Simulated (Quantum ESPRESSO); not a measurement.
HfS2: zone-centre phonons under several settings

```
Hf S
1.0
     3.63966    0.00000    0.00000
    -1.81983    3.15204    0.00000
     0.00000    0.00000    6.05556
Hf S
1 2
Direct
  0.00000 0.00000 0.00000
  0.33333 0.66667 0.23605
  0.66667 0.33333 0.76395
```

The cell is a database's computed one.

All runs used Quantum ESPRESSO 7.5; no spin polarisation; cutoff 789 eV; occupations smeared at first, fixed for the response.

```csv
level,potentials,k mesh (s: shifted),geometry,volume (Å³/atom),pressure (GPa),lowest optical mode without the field (cm⁻¹),highest optical mode without the field (cm⁻¹),sum of the Born charges (e)
rev-vdW-DF2,PseudoDojo 0.4.1 SR PBE standard,6 × 6 × 4s,"given cell, atoms relaxed",23.16,-0.9,133,318,-0.25
PBEsol,PseudoDojo 0.4.1 SR PBEsol standard,4 × 4 × 2s,relaxed cell,?,0.0,?,?,?
```

Problem. What stands in the row left open?

Solution. Volume 22.17 Å³/atom; lowest optical mode without the field 107 cm⁻¹; highest optical mode without the field 322 cm⁻¹; sum of the Born charges -0.88 e.

Caveats: some runs use coarse meshes; the potentials were made for another functional, which shifts forces and pressure (some runs); the layers were relaxed without a dispersion term, so their spacing and the soft interlayer modes are unreliable (some runs); this functional lacks dispersion, which binds the layers, so the pressure and a relaxed spacing across them are unreliable (some runs).

For the row left open. Caveat: the k mesh is coarse (spacing up to 0.52 Å⁻¹), so the values aren't converged; the mesh is thin for the dielectric tensor, Born charges and intensities, which usually come out too large; the layers were relaxed without a dispersion term, so their spacing and the soft interlayer modes are unreliable; the Born charges break their sum rule by 0.88 e, a sign of too thin a mesh; this functional lacks dispersion, which binds the layers, so the pressure and a relaxed spacing across them are unreliable.

Of two timed runs behind this, the shorter took 20 min of wall time and the longer 24 min, on one thread of Arm Neoverse V1 or Arm Neoverse V2. Of these: rev-vdW-DF2 phonon run, 20 min. The hosts were shared with other jobs, which can slow a run.
